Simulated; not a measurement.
# ZrZnN2: relaxation and properties, part 3 of 3

Aim: for ZrZnN2, relax cell and atoms and repeat the electronic structure at other levels of theory.

DFT PBE, scalar-relativistic, plane waves, PAW. Steps at another level of theory say so in their titles or inputs.

## (6) Level of theory: PBE0

File input.yaml:

```yaml
crystal:
  lattice:
    - [3.294837141, 0.0, 0.0]
    - [-1.6474185705, 2.8534126654, 0.0]
    - [0.0, 0.0, 5.3106586268]
  atoms:
    - { symbol: Zr, position: [0.0, 0.0, 0.0027305718] }
    - { symbol: Zn, position: [0.6666666667, 0.3333333333, 0.4507176391] }
    - { symbol: "N", position: [0.3333333333, 0.6666666667, 0.258578497] }
    - { symbol: "N", position: [0.6666666667, 0.3333333333, 0.8179433021] }
basis:
  ecutwfc: 420
kpoints:
  mp_grid: { grid: [6, 6, 4] }
  band_path:
    path:
      - [[0.0, 0.0, 0.0], [0.5, 0.0, 0.0], [0.33333333, 0.33333333, 0.0], [0.0, 0.0, 0.0], [0.0, 0.0, 0.5], [0.5, 0.0, 0.5], [0.33333333, 0.33333333, 0.5], [0.0, 0.0, 0.5]]
      - [[0.5, 0.0, 0.5], [0.5, 0.0, 0.0]]
      - [[0.33333333, 0.33333333, 0.5], [0.33333333, 0.33333333, 0.0]]
    npoints: 4
hamiltonian:
  xc: pbe0
scf:
  occupations: { method: gaussian, width: 0.02 }
output:
  forces: true
  stress: true
  eigenvalues: true
  populations: true
  dos: { projected: true, de: 0.02 }
  bader: false
  write_density: true
  write_potential: true
  elf: true
  volumetric_format: npy
```

Run with:

```bash
> dft run input.yaml --threads 2 --pin off --max-ram 5120MiB --backend cpu --events-out ev --progress --plain --runs-dir out
```

Log:

```text
Warning: output.stress: scf.convergence.dr2_threshold = 1e-7 eV (the SCF's general default) is looser than the 4e-10 eV advised for a printed stress (1e-10 eV for each atom of the cell: 4). What an SCF threshold leaves in a stress goes as its square root, and in the free energy as the threshold itself, and one threshold admits the most on a small cell: of the crystals measured, under no hybrid functional and no lock of the moments, on runs that ended without the residual-converged pass, on stresses that held no estimate of that error, the worst erred by over 100 MPa in a component at 1e-7 eV an atom and by under 5 at 1e-10. Set scf.convergence.dr2_threshold to 4e-10 eV or tighter. The threshold is an SCF's pass mark: one that does not reach it within its budget of iterations ends unconverged, or closes short of it on a stop that the run arms, and scf.convergence.dr2_threshold's page says what that costs each kind of run
Warning: output.stress: scf.exx.energy_threshold = 1e-6 eV is looser than the 4e-8 eV advised for a stress under a hybrid functional (1e-8 eV for each atom of the cell: 4). Every SCF of the exchange loop can meet its threshold on dr2 while the loop round them stops early: no threshold on dr2 bounds what that leaves in the stress. Set scf.exx.energy_threshold to 4e-8 eV or tighter. The threshold is the loop's pass mark: a loop that does not reach it within its budget of cycles ends unconverged, and scf.exx.energy_threshold's page has the law
Warning: RAYON_NUM_THREADS=2 ignored (pool sized by the plan → 2); use --threads N
Engine: dft, aarch64-unknown-linux-gnu
Pseudopotentials: kind: paw
Pseudopotential: Zr, paw, valence charge 12, recommended cutoff 420 eV (normal), Zr.paw
Pseudopotential: Zn, paw, valence charge 12, recommended cutoff 420 eV (normal), Zn.paw
Pseudopotential: N, paw, valence charge 5, recommended cutoff 420 eV (normal), N.paw
Functional definition: PBE0
  parameter a = 0.25
  parameter kappa = 0.804
  parameter beta = 0.06672455060314922
  exchange = (1 - a)*pbe_x(kappa = kappa, mu = beta*pi^2/3) + a*exact_x
  correlation = pbe_c(beta = beta)
Crystal: 4 atoms, lattice volume = 49.928 Å³
Basis set: ecut = 420 eV, 989 PW (Γ), exchange–correlation on 48×48×72 points (8 copies of the dense FFT grid, shifted against one another)
Bands: 21, of which v1, the nominal top of the filled ones, is band 17 counted from 1 (16 counted from 0)
Symmetry: 6 space group operations
Space group: P3m1 (ITA 156), of the structure as read, at distance tolerance 3.7e-5 Å
k-points: 24 of 144 (time reversal used)
Non-local potential: Zr, projectors of the file, l = 0: 3, l = 1: 2, l = 2: 2, l = 3: 2
Non-local potential: Zn, projectors of the file, l = 0: 2, l = 1: 2, l = 2: 3, l = 3: 1
Non-local potential: N, projectors of the file, l = 0: 2, l = 1: 2, l = 2: 1
PAW form: soft (Blöchl's): semilocal exchange-correlation on the pseudo side does not see the compensation charge
PAW frozen core: Zr, regenerated for the run's functional, and the local potential with it (the file was generated under x = pbe(κ = 0.804, μ = 0.2195149727645171), c = pbe(β = 0.06672455060314922))
PAW frozen core: Zn, regenerated for the run's functional, and the local potential with it (the file was generated under x = pbe(κ = 0.804, μ = 0.2195149727645171), c = pbe(β = 0.06672455060314922))
PAW frozen core: N, regenerated for the run's functional, and the local potential with it (the file was generated under x = pbe(κ = 0.804, μ = 0.2195149727645171), c = pbe(β = 0.06672455060314922))
PAW one-centre angular grid: Zr, 590 points (default); XC on 64 Gauss nodes
PAW one-centre angular grid: Zn, 590 points (default); XC on 64 Gauss nodes
PAW one-centre angular grid: N, 110 points (default); XC on 64 Gauss nodes
Initial density: superposition of atomic densities (neutral atoms: chi_scale 0, normalization atom), corrected by the library's trained network
Initial wavefunctions: pseudopotential atomic-orbital guess
Functional: x = pbe(κ = 0.804, μ = 0.2195149727645171), c = pbe(β = 0.06672455060314922), warm-up for x = 0.75 pbe(κ = 0.804, μ = 0.2195149727645171) + 0.25 exact, c = pbe(β = 0.06672455060314922)
SCF iter   1: F=—  HF=-8274.471418 eV  |F-HF|=—  |Δ(HF+E_count)|=         —  Δρ=4.44e-3  dr2=9.96e-3  ethr=1.77e-3  ⟨swp⟩=5.6  Hψ=2209  notcnv=0
preconditioner: auto → none  [insulator: Δε(μ)=2.167 eV  Ē_g=13.421 eV  σ=0.020 eV  W_gap=1.00  n_scr=22 (ndim 8)  ℏωp=29.7 eV  f_vac=0.001  D(μ)=0.00/eV (n_scr^D=0)]
iter 2 solved again at ethr=2.65e-6 eV; its pass at ethr=2.93e-5 eV (dr2=9.00e-4 eV) is discarded
SCF iter   2: F=—  HF=-8274.470206 eV  |F-HF|=—  |Δ(HF+E_count)|=   1.21e-3  Δρ=1.68e-3  dr2=8.76e-4  ethr=2.65e-6  ⟨swp⟩=2.1  Hψ=2463  notcnv=0  defer=1
SCF iter   3: F=-8274.470032 eV  HF=-8274.470120 eV  |F-HF|=8.80e-5  |Δ(HF+E_count)|=   8.64e-5  Δρ=7.74e-4  dr2=1.56e-4  ethr=2.58e-6  ⟨swp⟩=4.0  Hψ=1324  notcnv=0
SCF 1 stopped early in 3 iterations: F = -8274.470032 eV  dr2 = 1.56e-4
Initial density: handed on by an earlier stage of this run
Initial wavefunctions: those handed on with the density
Functional: x = 0.75 pbe(κ = 0.804, μ = 0.2195149727645171) + 0.25 exact, c = pbe(β = 0.06672455060314922)
Frozen-core exchange: fock
SCF iter   1: F=—  HF=-8276.688457 eV  |F-HF|=—  |Δ(HF+E_count)|=         —  Δρ=2.12e-2  dr2=1.93e-1  ethr=4.60e-6  ⟨swp⟩=6.3  Hψ=2480  notcnv=0
preconditioner: auto → none  [insulator: Δε(μ)=4.052 eV  Ē_g=16.787 eV  σ=0.020 eV  W_gap=1.00  n_scr=22 (ndim 8)  ℏωp=29.7 eV  f_vac=0.001  D(μ)=0.00/eV (n_scr^D=0)]
SCF iter   2: F=—  HF=-8276.641153 eV  |F-HF|=—  |Δ(HF+E_count)|=   4.73e-2  Δρ=7.45e-3  dr2=5.28e-2  ethr=4.60e-6  ⟨swp⟩=5.0  Hψ=2201  notcnv=0
SCF iter   3: F=—  HF=-8276.626011 eV  |F-HF|=—  |Δ(HF+E_count)|=   1.51e-2  Δρ=3.57e-3  dr2=8.13e-3  ethr=4.60e-6  ⟨swp⟩=4.7  Hψ=1917  notcnv=0
SCF iter   4: F=—  HF=-8276.655020 eV  |F-HF|=—  |Δ(HF+E_count)|=   2.90e-2  Δρ=3.61e-3  dr2=4.93e-3  ethr=4.60e-6  ⟨swp⟩=4.2  Hψ=1837  notcnv=0
SCF iter   5: F=—  HF=-8276.653668 eV  |F-HF|=—  |Δ(HF+E_count)|=   1.35e-3  Δρ=9.33e-4  dr2=5.21e-4  ethr=4.60e-6  ⟨swp⟩=4.0  Hψ=1475  notcnv=0
SCF iter   6: F=—  HF=-8276.654252 eV  |F-HF|=—  |Δ(HF+E_count)|=   5.84e-4  Δρ=4.50e-4  dr2=7.56e-5  ethr=1.22e-6  ⟨swp⟩=3.9  Hψ=1259  notcnv=0
SCF iter   7: F=—  HF=-8276.654241 eV  |F-HF|=—  |Δ(HF+E_count)|=   1.17e-5  Δρ=1.31e-4  dr2=2.03e-5  ethr=1.66e-7  ⟨swp⟩=3.0  Hψ=1023  notcnv=0
SCF iter   8: F=—  HF=-8276.654305 eV  |F-HF|=—  |Δ(HF+E_count)|=   6.46e-5  Δρ=1.92e-4  dr2=2.50e-5  ethr=1.81e-8  ⟨swp⟩=4.2  Hψ=1445  notcnv=0
SCF iter   9: F=-8276.654297 eV  HF=-8276.654298 eV  |F-HF|=9.53e-7  |Δ(HF+E_count)|=   6.88e-6  Δρ=2.23e-5  dr2=1.56e-6  ethr=1.81e-8  ⟨swp⟩=4.0  Hψ=1227  notcnv=0
SCF 2 stopped early in 9 iterations: F = -8276.654297 eV  dr2 = 1.56e-6
  Residual-converged pass: ⟨swp⟩=4.0  Hψ=1449  notcnv=0  max |occ|·‖R‖ = 6.5e-6 eV (tolerance 6.7e-6 eV)  dr2=1.57e-6  dr2_onsite=6.28e-8  max |Δocc| = 0.0e0
hybrid outer 1: dexx = +3.361e-2 eV, tail = 5.27e-5 eV
Frozen-core exchange: fock
SCF iter   1: F=—  HF=-8276.653722 eV  |F-HF|=—  |Δ(HF+E_count)|=         —  Δρ=1.13e-4  dr2=5.19e-6  ethr=7.75e-7  ⟨swp⟩=4.7  Hψ=1227  notcnv=0
preconditioner: auto → none  [insulator: Δε(μ)=3.908 eV  Ē_g=16.523 eV  σ=0.020 eV  W_gap=1.00  n_scr=22 (ndim 8)  ℏωp=29.7 eV  f_vac=0.001  D(μ)=0.00/eV (n_scr^D=0)]
SCF iter   2: F=—  HF=-8276.653722 eV  |F-HF|=—  |Δ(HF+E_count)|=   5.42e-7  Δρ=1.90e-5  dr2=3.76e-7  ethr=1.15e-8  ⟨swp⟩=4.0  Hψ=1346  notcnv=0
SCF iter   3: F=—  HF=-8276.653724 eV  |F-HF|=—  |Δ(HF+E_count)|=   1.74e-6  Δρ=2.45e-5  dr2=2.03e-7  ethr=1.74e-10  ⟨swp⟩=4.4  Hψ=1837  notcnv=0  defer=1
SCF iter   4: F=—  HF=-8276.653724 eV  |F-HF|=—  |Δ(HF+E_count)|=   6.05e-8  Δρ=3.45e-6  dr2=1.28e-8  ethr=1.74e-10  ⟨swp⟩=4.0  Hψ=1337  notcnv=0
SCF iter   5: F=—  HF=-8276.653724 eV  |F-HF|=—  |Δ(HF+E_count)|=   5.40e-8  Δρ=4.00e-6  dr2=5.29e-9  ethr=1.35e-11  ⟨swp⟩=4.8  Hψ=1580  notcnv=0  defer=2
SCF iter   6: F=-8276.653724 eV  HF=-8276.653724 eV  |F-HF|=1.86e-10  |Δ(HF+E_count)|=   1.71e-9  Δρ=6.25e-7  dr2=6.96e-10  ethr=1.35e-11  ⟨swp⟩=3.0  Hψ=1186  notcnv=0
SCF 3 converged in 6 iterations: F = -8276.653724 eV  dr2 = 6.96e-10
  Residual-converged pass: ⟨swp⟩=3.0  Hψ=1193  notcnv=0  max |occ|·‖R‖ = 6.2e-7 eV (tolerance 6.3e-7 eV)  dr2=7.07e-10  dr2_onsite=1.85e-11  max |Δocc| = 0.0e0
hybrid outer 2: dexx = +1.950e-6 eV, tail = 2.46e-8 eV, Δε = 2.99e-3 eV (about 7.14e-5 eV left of the loop's levels), ΔF = 8.29e-3 eV/Å (tail 9.13e-4)
NSCF: frozen V_eff on 39 k-points
hybrid SCF converged: 2 outer / 15 inner (+3 warm-up), last move |dexx| = 1.95e-6 eV, tail = 2.46e-8 eV
Stability not checked: this state was not tested for a lower state beside it, because the functional holds exact exchange (a hybrid, or Hartree-Fock), whose exchange loop this test does not read (fock_operator; see scf.lower_state_search)
Free energy (F): -8276.653723 eV
Frozen-core exchange: fock
Harris-Foulkes:  -8276.653723 eV  (|F-HF|=1.86e-10)
Internal energy: -8276.653723 eV  (E = F + TS)
E sigma→0 (E₀):  -8276.653723 eV
Fermi energy:    12.353474 eV
--- Per-component energies (eV) ---
  E_band       = -87.320749
  E_kinetic    = 725.495591
  E_local      = -2592.013090  (includes V_loc(G=0)·N_el)
  E_nonlocal   = 784.243405
  E_hartree    = 997.853556
  E_xc         = -324.010278
  E_vxc        = -306.899992  (∫ρ·V_xc dr)
  E_exx        = -114.372532  (= α·E_x^exact, valence–valence)
  E_paw        = -5023.174419  (= ΣΔE_a)
  E_vpaw       = -465.108312  (= ΣTr[D̂ρ^β])
  E_aug_tail   = -0.000202  (compensation charges beyond the density's cutoff)
  E_ewald      = -2730.831231
  E_core_change = 0.155477  (= ΣΔE_core)
  E_smearing   = -0.000000  (= −TS)
  E_closure    = -0.000000  (closes the sum)
  Σ components = -8276.653723   (vs F -8276.653723, Δ=0.00e0)
--- Forces (eV/Å), atoms counted from 1 ---
  atom   1  Zr     0.00000000     0.00000000    -0.11209697
  atom   2  Zn     0.00000000     0.00000000     0.01009236
  atom   3  N      0.00000000    -0.00000000    -0.15401612
  atom   4  N      0.00000000     0.00000000     0.25600297
  max |Σ_I F_I| component: 1.78e-5 eV/Å
--- Stress (GPa, compression-positive) ---
       -4.426390       0.000000       0.000000
        0.000000      -4.426390      -0.000000
        0.000000      -0.000000      -3.273211
  P = ⅓ Tr σ = -4.0420 GPa (-40.420 kbar)
--- Band table (eV; the first three rows and the last of 24) ---
  k-point 0: bands = ["-41.1225", "-17.9902", "-17.4362", "-17.4362", "-5.6288", "-3.5438", "2.6587", "2.6587", "2.8260", "2.9766", "2.9766", "4.0064", "6.8436", "6.8436", "9.8604", "10.3994", "10.3994", "14.9347", "15.2722", "15.2722", "15.9635"]
  k-point 1: bands = ["-41.1225", "-17.9938", "-17.4362", "-17.4362", "-5.4475", "-3.7887", "2.5298", "2.6424", "2.6424", "2.9749", "2.9749", "4.8544", "6.9670", "6.9670", "8.7394", "10.2053", "10.2053", "15.2060", "15.2060", "15.4198", "16.6789"]
  k-point 2: bands = ["-41.1224", "-17.9975", "-17.4362", "-17.4362", "-5.1952", "-4.1024", "2.3654", "2.6268", "2.6268", "2.9730", "2.9730", "6.0728", "7.1035", "7.1035", "7.2781", "10.0011", "10.0011", "15.1468", "15.1468", "15.6117", "17.8335"]
  k-point 23: bands = ["-41.0238", "-18.1226", "-18.0009", "-17.7532", "-4.1007", "-3.7865", "2.5069", "2.8182", "2.8979", "2.9634", "3.2067", "5.0221", "6.8342", "7.2282", "8.1536", "8.3149", "8.3960", "15.5376", "16.1272", "16.2203", "18.4771"]
--- Löwdin populations: 4 sites ---
  site symbol       q [e]
     0     Zr     10.8584
     1     Zn     10.5689
     2      N      6.2811
     3      N      6.0221
  spilling = 0.007929 (of n_electrons = 34.000000)
```

It took 5.4 min on 2 threads of Arm Neoverse V2, shared host; peak memory 1.9 GiB.

Per atom:

```tsv
atom	Löwdin electrons
Zr1	10.86
Zn2	10.57
N3	6.28
N4	6.02
```

The Löwdin counts miss 0.27 of the 34 electrons, which the atomic orbitals do not span, so they are no charges.

bands.tsv at the labelled points (eV, zero at the valence-band top; the bands nearest the gap):

```
point  band 14  band 15  band 16  band 17  band 18  band 19  band 20  band 21
    Γ    -3.56    -0.54     0.00     0.00     4.54     4.87     4.87     5.56
    M    -2.63    -2.57    -2.34    -1.54     3.92     6.73     7.07     8.34
    K    -3.57    -2.97    -2.26    -0.92     4.76     5.79     6.79     7.88
    Γ    -3.56    -0.54     0.00     0.00     4.54     4.87     4.87     5.56
    A    -3.30    -3.12    -0.40    -0.40     4.75     4.75     5.21     7.43
    L    -3.26    -2.48    -1.05    -0.74     3.92     6.19     7.06     7.10
    H    -3.17    -2.25    -2.08    -2.00     5.14     5.73     5.82     8.08
    A    -3.30    -3.12    -0.40    -0.40     4.75     4.75     5.21     7.43
    L    -3.26    -2.48    -1.05    -0.74     3.92     6.19     7.06     7.10
    M    -2.63    -2.57    -2.34    -1.54     3.92     6.73     7.07     8.34
    H    -3.17    -2.25    -2.08    -2.00     5.14     5.73     5.82     8.08
    K    -3.57    -2.97    -2.26    -0.92     4.76     5.79     6.79     7.88
```

Highest filled and lowest empty level along the path:

```
distance (1/Å)  highest filled (eV)  lowest empty (eV)
          0.00                 0.00               4.54
          1.10                -1.54               3.92
          1.74                -0.92               4.76
          3.01                 0.00               4.54
          3.60                -0.40               4.75
          4.70                -0.74               3.92
          5.34                -2.00               5.14
          6.61                -0.40               4.75
          7.05                -1.37               3.91
          7.49                -1.36               4.93
```

States per cell in windows of 1 eV, from dos.tsv and pdos.tsv (zero at the valence-band top):

```csv
from,to,total,Zr 4d,Zn 3d,N 2p
-8,-7,10.00,0.11,9.27,0.48
-7,-6,0.01,0.00,0.00,0.01
-6,-5,1.93,0.37,0.16,1.03
-5,-4,0.80,0.16,0.03,0.51
-4,-3,3.04,0.74,0.13,1.96
-3,-2,2.48,0.36,0.11,1.80
-2,-1,2.47,0.18,0.10,2.00
-1,0,1.27,0.06,0.05,1.10
0,1,0.00,0.00,0.00,0.00
1,2,0.00,0.00,0.00,0.00
2,3,0.00,0.00,0.00,0.00
3,4,0.05,0.03,0.00,0.01
4,5,1.96,1.39,0.01,0.28
```

The solved bands begin to run out at 5.6 eV, so nothing above is shown.

A further 12 or so states lie below the table's range.

Density in a lattice plane of the grid's cell (edges 3.29 and 5.31 Å, at 0.333 of the third edge), which holds Zn and N.

Values in e/Å³, 12 rows by 8 columns:
```
 0.38  0.39  0.36  0.44  1.03  1.91  1.68  0.75
 0.33  0.16  0.19  0.52  1.94  3.52  3.30  1.23
 0.23  0.09  0.12  0.36  1.30  2.67  2.34  0.84
 0.12  0.06  0.07  0.18  0.47  0.80  0.72  0.35
 0.11  0.05  0.06  0.16  0.51  1.16  0.96  0.34
 0.16  0.08  0.10  0.30  2.34 16.82 10.53  1.00
 0.23  0.17  0.19  0.37  2.84 22.34 13.79  1.14
 0.30  0.35  0.34  0.31  0.62  1.47  1.18  0.43
 0.32  0.47  0.44  0.29  0.22  0.24  0.23  0.22
 0.28  0.43  0.39  0.23  0.14  0.11  0.12  0.15
 0.30  0.55  0.46  0.22  0.15  0.14  0.14  0.16
 0.40  0.70  0.57  0.31  0.33  0.44  0.41  0.31
```
Columns run along the first of these edges and rows up along the second, over one cell in 8 and 12 even steps from the bottom left corner. Atoms in the plane (fractional): Zn at (0.67, 0.45), N at (0.67, 0.82).

ELF in the same plane.

Values, 12 rows by 8 columns:
```
0.21 0.18 0.15 0.33 0.78 0.74 0.77 0.68
0.45 0.07 0.13 0.64 0.79 0.24 0.46 0.82
0.53 0.09 0.18 0.66 0.80 0.59 0.68 0.80
0.28 0.06 0.11 0.38 0.58 0.66 0.65 0.53
0.12 0.05 0.07 0.13 0.15 0.13 0.14 0.15
0.12 0.12 0.12 0.14 0.09 0.00 0.01 0.14
0.14 0.35 0.30 0.14 0.06 0.00 0.00 0.12
0.34 0.62 0.57 0.24 0.14 0.09 0.11 0.14
0.51 0.64 0.62 0.42 0.17 0.14 0.14 0.21
0.27 0.33 0.32 0.24 0.14 0.10 0.11 0.16
0.12 0.25 0.20 0.08 0.10 0.18 0.15 0.08
0.17 0.37 0.30 0.12 0.40 0.66 0.61 0.26
```
Columns run along the first of these edges and rows up along the second, over one cell in 8 and 12 even steps from the bottom left corner. Atoms in the plane (fractional): Zn at (0.67, 0.45), N at (0.67, 0.82).

Both are smooth fields of the valence electrons: close to the nuclei they are not physical.

Outside the cores ELF peaks at 0.84 in the shell around N, 0.6 Å from N.

## (7) The levels side by side

```tsv
level	gap (eV)	gap less that of HSE06 (eV)	pressure (GPa)	CPU time	against the first
HSE06	3.20	+0.00	-4.0	11 min	× 1
PBE0	3.91	+0.71	-4.0	11 min	× 1
```



## (8) Outcome

What follows sums up all 3 parts. Changes of volume or cell count from the first structure of part 1.

| quantity | value |
| --- | --- |
| relaxed cell | a = 3.295 Å, b = 3.295 Å, c = 5.311 Å, α = 90.00°, β = 90.00°, γ = 120.00° |
| space group (0.01 Å) | P3m1 (No. 156) |
| volume | 12.48 Å³/atom |
| formation energy (elements from runs with the same settings, not shown) | -0.90 eV/atom |
| gap (HSE06) | 3.20 eV, indirect on the path |
| gap (PBE0) | 3.91 eV, indirect on the path |
| step 4, run with scf.algorithm direct_min, preconditioner kerker (against step 3) | 0.0 meV/atom |

What this shows: The relaxed volume is 1.4 % larger than at the start. The gap runs from 3.20 eV with HSE06 to 3.91 eV with PBE0. At this fixed cell PBE0 gives -4.0 GPa, so it would relax to a smaller volume.
